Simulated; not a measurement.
ScF3: moving Sc off its site

ScF3, R32, a = 5.667 Å, c = 7.018 Å (as given, not relaxed at this level: -19.7 GPa, forces to 4.36 eV/Å). The structure is a COD entry; whether it is the stable form wasn't checked. The program: r2SCAN, PAW, 500 eV, Γ-centred 6×6×6 mesh on 4 atoms, Gaussian smearing 0.05 eV; no spin polarisation.

```xyz
4
Lattice="2.8334 1.6359 2.3393 -2.8334 1.6359 2.3393 0.0000 -3.2717 2.3393" Properties=species:S:1:pos:R:3 pbc="T T T"
Sc    0.0000    0.0000    0.0000
F     0.6375   -1.1042    3.5089
F     0.6375    1.1042    3.5089
F    -1.2750    0.0000    3.5089
```

Atom 1 (Sc) moves by x along the unit vector (-0.863, 0.209, -0.460), with its periodic images; all else is held. y is the free energy of the cell over the start, F the force along the path summed over the moved atoms.

| x (Å) | y (meV) | F (eV/Å) |
| --- | --- | --- |
| -0.200 | ? | ? |
| -0.150 | -39.3 | -0.51 |
| -0.100 | -17.8 | -0.35 |
| -0.050 | -4.5 | -0.18 |
| 0.000 | 0.0 | 0.00 |
| 0.050 | -4.7 | 0.19 |
| 0.100 | -18.9 | 0.38 |
| 0.150 | -43.0 | 0.58 |
| 0.175 | -58.7 | 0.68 |
| 0.200 | -76.9 | 0.78 |

Question: Fit y = c2 x² + c3 x³ + c4 x⁴ to the energies of the other rows, give the force constant, and predict energy and force of the missing row.

Answer: Least squares on the rows shown. y = −1846 x² − 545.0 x³ + 802.0 x⁴. The force constant is 2 c2 = -3.69 eV/Å², negative: the site is a maximum along this line, for the cell as given, at -19.7 GPa (for all images moving together, not for a lone atom). The force −dy/dx at the missing row is -0.65 eV/Å (computed -0.65). At x = -0.200 the fit asked for gives -68.2 meV. The run gave -68.5 meV, so the fit is 0.3 meV too high, a small miss on the scale of the series.

Time and hardware: 10 of the runs behind this (r2SCAN single point; inputs of 4 atoms) took 11 to 45 s of wall time each (median 35 s), on one thread of Arm Neoverse V1 or Arm Neoverse V2. Launch command: `dft run input.yaml --threads 1 --pin off --max-ram 2560MiB --backend cpu --events-out ev --progress --plain --runs-dir out`. The hosts were shared, and the program was a development build.
